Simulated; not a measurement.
Input and command of a plane-wave DFT calculation:

```yaml
crystal:
  lattice:
    - [4.4960793839, 0.0, 0.0]
    - [0.0, 4.4960793839, 0.0]
    - [0.0, 0.0, 12.6437778802]
  atoms:
    - { symbol: Cd, position: [0.5015482026, -0.007040413, 0.3840451565] }
    - { symbol: Cd, position: [0.4984517974, 0.007040413, 0.8838010647] }
    - { symbol: Cd, position: [-3.15045e-05, 0.4976229879, 0.1149674106] }
    - { symbol: Cd, position: [3.15045e-05, 0.5023770121, 0.6171863682] }
    - { symbol: Te, position: [-0.0007672021, 0.0018358012, 0.2489513136] }
    - { symbol: Te, position: [0.0007672021, -0.0018358012, 0.7510486864] }
    - { symbol: Se, position: [0.5023826182, 0.4907012138, -0.0007328205] }
    - { symbol: Se, position: [0.4976173818, 0.5092987862, 0.5007328205] }
basis:
  ecutwfc: 500
kpoints:
  mp_grid: { grid: [6, 6, 2] }
hamiltonian:
  xc: r2scan
scf:
  occupations: { method: gaussian, width: 0.05 }
output:
  forces: true
  stress: true
  eigenvalues: true
relax:
  adjacent_minimum: "off"
  f_tol: 0.01
  max_steps: 80
  cell: { stress_tol: 0.1 }
```

```bash
dft run input.yaml --threads 2 --pin off --max-ram 5120MiB --backend cpu --events-out ev --progress --plain --runs-dir out
```

Processor: Arm Neoverse V2, 2 threads, on a host shared with other jobs.

Problem. How long does it run, and how much memory does it take?

Solution. About 6.4 min on 2 threads of Arm Neoverse V2, with other jobs on the host, peak memory 1.5 GiB. It solves 87 bands at 40 k points (the mesh reduced by the symmetry that the task leaves, which can be less than the crystal's) with about 6511 plane waves (on the last cell), in 33 SCF iterations over 5 ionic steps.
